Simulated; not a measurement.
**Ba2HN (R-3m), frozen normal mode**

Method: DFT LDA, scalar-relativistic, plane waves, PAW. Settings: plane waves to 420 eV, k-mesh 9×9×9 (Γ-centred), Gaussian smearing 0.05 eV. No spin polarisation. Energies are free energies at this smearing, counted from the undisturbed cell; pressure is positive in compression.

The starting cell (as given, not relaxed at this level; it stands at -3.3 GPa):

```xyz
4
Lattice="2.0130 1.1622 6.8310 -2.0130 1.1622 6.8310 0.0000 -2.3244 6.8310" Properties=species:S:1:pos:R:3 pbc="T T T"
Ba    0.0000    0.0000    4.9191
Ba    0.0000    0.0000   15.5739
H     0.0000    0.0000    0.0000
N     0.0000    0.0000   10.2465
```

A zone-centre mode of this cell is frozen in: each atom moves by x times its row below, so x is the largest displacement.
```
atom ux uy uz
 Ba1  -0.054  0.000  0.000
 Ba2  -0.054  0.000  0.000
  H3   0.851  0.000  0.000
  N4   1.000  0.000  0.000
```

```
  x (Å)  ΔE (meV/cell)
-0.4000           60.8
-0.2000            2.7
 0.0000            0.0
 0.1000           -0.3
 0.3000           19.0
```

Problem. Predict the force along the mode (eV/Å) at each point.

Solution.
```
  x (Å) force along the mode (eV/Å)
-0.4000                         0.59
-0.2000                         0.08
 0.0000                         0.00
 0.1000                         0.00
 0.3000                        -0.27
```

Cost: 5 runs of about 4 core-minutes in all, on Arm Neoverse N1 (shared hosts).